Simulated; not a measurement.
## TlCl with a Cl vacancy — gradients around a point defect

Defect: a Cl vacancy, cell charge +1, 31 atoms; a supercell of TlCl (CsCl type, Pm-3m) built from a Materials Project structure (computed, not necessarily an observed phase), with the ions relaxed around the defect (PBE).

Space group Fm-3m (No. 225); a = 15.3499 Å.

| site | Wyckoff | site symmetry | x | y | z |
| --- | --- | --- | --- | --- | --- |
| Tl1 | 32f | .3m | 0.3707 | 0.8707 | 0.8707 |
| Tl6 | 32f | .3m | 0.6236 | 0.1236 | 0.3764 |
| Cl17 | 24d | m.mm | 0.5000 | 0.2500 | 0.2500 |
| Cl20 | 8c | -43m | 0.7500 | 0.2500 | 0.2500 |
| Cl23 | 24e | 4m.m | 0.7423 | 0.5000 | 0.5000 |
| Cl27 | 4a | m-3m | 0.0000 | 0.5000 | 0.5000 |

One atom of each set is listed; the run and its k-mesh use a cell of 31 atoms with edges of 10.85, 10.85, 10.85 Å.

The vacancy sits at fractional position (0.5000, 0.0000, 0.0000).

Method: Kohn–Sham DFT, PBE, plane waves and PAW, scalar-relativistic, 420 eV cutoff, Γ-centred 2×2×2 k-points, Fermi–Dirac smearing 0.01 eV, cell charge +1.

V_zz is the principal component of the electric field gradient with the largest magnitude, η = (V_xx − V_yy)/V_zz and C_Q = eQV_zz/h.

Moments used: Q(35Cl) = -81.12 mb. A dash for C_Q marks nuclei without such a moment.

Question: List the sites by distance from the defect with their parameters.

Answer: The run is not spin-polarised.

```json
{"site": "Tl1", "atoms alike": "8", "distance (Å)": "3.44", "V_zz (10²¹ V/m²)": "4.13", "η": "0.00", "C_Q (MHz)": "–"}
{"site": "Cl23", "atoms alike": "6", "distance (Å)": "3.72", "V_zz (10²¹ V/m²)": "1.10", "η": "0.00", "C_Q (MHz)": "-2.16"}
{"site": "Cl17", "atoms alike": "6", "distance (Å)": "5.43", "V_zz (10²¹ V/m²)": "-0.51", "η": "0.88", "C_Q (MHz)": "0.991"}
{"site": "Tl6", "atoms alike": "8", "distance (Å)": "6.37", "V_zz (10²¹ V/m²)": "0.39", "η": "0.00", "C_Q (MHz)": "–"}
{"site": "Cl20", "atoms alike": "2", "distance (Å)": "6.65", "V_zz (10²¹ V/m²)": "0.00", "η": "–", "C_Q (MHz)": "0"}
{"site": "Cl27", "atoms alike": "1", "distance (Å)": "7.67", "V_zz (10²¹ V/m²)": "0.00", "η": "–", "C_Q (MHz)": "0"}
```

In the pure host every site is cubic and has no gradient, so all of these come from the defect and its images.

The defect repeats with the cell of 31 atoms, so it feels its images. Cl17, Tl6, Cl20 and Cl27 lie about as near to a second image as to the first, so V_zz and η there (zeros too) aren't those beside a lone defect. A uniform background compensates the cell's charge. Spin–orbit coupling is left out, which by the program's warning shifts gradients at and beside heavy atoms such as Tl by some per cent, and by up to a factor of two. Where η is near 1 the sign of V_zz means little.

Cost: the run behind this (31 atoms in its input) took 2.3 min (wall time) on one thread of Arm Neoverse V1. The command was `dft run input.yaml --threads 1 --pin off --max-ram 3072MiB --backend cpu --events-out ev --progress --plain --runs-dir out`. The machine was shared, and the program was a development build.
